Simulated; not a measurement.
TePtSe, 3 atoms in the cell. It takes space group P3m1 (No. 156, trigonal). The conventional cell has a = 3.908 Å, b = 3.908 Å, c = 5.342 Å, α = 90.00°, β = 90.00°, γ = 120.00°. Around Pt (site symmetry 3m) lie 3 Se at 2.59 Å and 3 Te at 2.65 Å. Te (site symmetry 3m) has 3 Pt at 2.65 Å as nearest neighbours. Se (site symmetry 3m) is surrounded by 3 Pt at 2.59 Å. The cell comes from a database or a generator and needn't be the stable form of this composition.

| Quantity | Value |
| --- | --- |
| Program | unnamed code |
| Task | single point |
| Functional | PBEsol |
| Potentials or basis | built-in PAW |
| Cutoff | 420 eV (not typed: the program's choice for these potentials) |
| k mesh | 8 × 8 × 5 |
| Occupations | fermi-dirac, width 0.05 eV |
| Spin | no spin polarisation |

Potentials or basis: built-in PAW.

Command:

```sh
$ dft run input.yaml --threads 2 --pin off --max-ram 5632MiB --backend cpu --events-out ev --progress --plain --runs-dir out
```

Hardware: 2 threads of Intel(R) Xeon(R) Platinum 8488C (Sapphire Rapids) (shared host).

Task: How long does it take, and how much memory?

Result: It took 4.1 s on 2 threads of Intel(R) Xeon(R) Platinum 8488C (Sapphire Rapids), on a shared host, peak memory 0.42 GiB. Counts: scf iterations 6, plane waves 1397, k points 40, bands 30.
